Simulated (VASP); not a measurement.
# Fe: convergence, partial densities around the Fermi level

Fe, Im-3m (no. 229), 1 atom in the cell. PBE, partial densities in energy windows; PAW potentials Fe (PBE set). VASP 6.6.1.

Wanted: states in the windows, as if all were filled within 5 %; shares of the elements in the window within 0.02.

POSCAR:
```
Fe
1.0
   -1.4430000000      1.4430000000      1.4430000000
    1.4430000000     -1.4430000000      1.4430000000
    1.4430000000      1.4430000000     -1.4430000000
Fe
1
Direct
    0.0000000000      0.0000000000      0.0000000000
```

The series start from k mesh: 16 × 16 × 16; Cutoff ENCUT (eV): 500; Smearing SIGMA (eV): 0.05. Each series keeps the choices made before it, and each single choice may use up half of a tolerance. Times cover all steps of a run.

## k mesh

| k mesh | States in the windows, as if all were filled, largest deviation against the largest value | Shares of the elements in the window, largest deviation | Time (s) |
|---|---|---|---|
| 7 × 7 × 7 | 4 % | 0.000 | 10 |
| 11 × 11 × 11 | 5.9 % | 0.000 | 16 |
| 16 × 16 × 16 | 1.4 % | 0.000 | 26 |
| 22 × 22 × 22 (reference) | 0 % | 0.000 | 49 |

Chosen: 16 × 16 × 16, the loosest value from which every tighter one stays within half of the tolerance.

## Cutoff ENCUT (eV)

| Cutoff ENCUT (eV) | States in the windows, as if all were filled, largest deviation against the largest value | Shares of the elements in the window, largest deviation | Time (s) |
|---|---|---|---|
| 300 | 0.4 % | 0.000 | 14 |
| 400 | 0.32 % | 0.000 | 21 |
| 500 | 0.32 % | 0.000 | 26 |
| 700 (reference) | 0 % | 0.000 | 36 |

Chosen: 300.

## Smearing SIGMA (eV)

| Smearing SIGMA (eV) | States in the windows, as if all were filled, largest deviation against the largest value | Shares of the elements in the window, largest deviation | Time (s) |
|---|---|---|---|
| 0.2 | 1 % | 0.000 | 16 |
| 0.05 | 0.16 % | 0.000 | 14 |
| 0.02 (reference) | 0 % | 0.000 | 19 |

Chosen: 0.2.

## All choices together

| Input | States in the windows, as if all were filled, largest deviation against the largest value | Shares of the elements in the window, largest deviation | Time (s) |
|---|---|---|---|
| program defaults, k points 0.5 per Å apart (naive) | 3.3 % | 0.000 | 6.2 |
| chosen settings | 0.57 % | 0.000 | 16 |
| reference settings throughout | 0 % | 0.000 | 75 |

The tolerance is met.

The naive input against the chosen one: 7 × 7 × 7 k points instead of 16 × 16 × 16; PREC left to the program instead of Accurate; ENCUT left to the program instead of 300; EDIFF left to the program instead of 1e-6; ISMEAR left to the program instead of 0; SIGMA left to the program instead of 0.2; LASPH left to the program instead of yes; LMAXMIX left to the program instead of 4.

Values of the reference run: States in the windows, as if all were filled: 0.5423, 2.312, 0.6182, 3.653 electrons a cell; Shares of the elements in the window: 1, 1, 1, 1.

## The input

INCAR.step1:
```
SYSTEM = Fe
ALGO = Normal
EDIFF = 1E-6
ENCUT = 300
GGA = PE
ISMEAR = 0
ISPIN = 2
KPAR = 2
LASPH = .True.
LCHARG = .False.
LMAXMIX = 4
LREAL = .False.
LWAVE = .True.
MAGMOM = 3
NBANDS = 18
NELM = 120
PREC = Accurate
SIGMA = 0.2
```

INCAR.step2, as INCAR.step1 but for:
```
- KPAR = 2
- LWAVE = .True.
+ EINT = -0.25 0.25
+ ISTART = 1
+ LPARD = .True.
+ LWAVE = .False.
+ NBMOD = -3
```

INCAR.step3, as INCAR.step2 but for:
```
- EINT = -0.25 0.25
+ EINT = -1 0
```

INCAR.step4 to INCAR.step5 change the same tag again: EINT = 0 1, -3 -1.

KPOINTS:
```
Automatic mesh
0
Gamma
  16 16 16
  0 0 0
```

Commands (each step's output is kept before the next begins):
```
cat potpaw_PBE.64/Fe/POTCAR > POTCAR
cp INCAR.step1 INCAR
mpirun -np 2 vasp_std > vasp.out
cp INCAR.step2 INCAR
mpirun -np 1 vasp_std > vasp.out
cp INCAR.step3 INCAR
mpirun -np 1 vasp_std > vasp.out
cp INCAR.step4 INCAR
mpirun -np 1 vasp_std > vasp.out
cp INCAR.step5 INCAR
mpirun -np 1 vasp_std > vasp.out
```

The naive input happens to agree within the tolerance here, in 6.2 s.

The chosen input took VASP 6.6.1 16 s on up to 2 cores (Intel Xeon Platinum 8559C (Emerald Rapids)), a shared host.
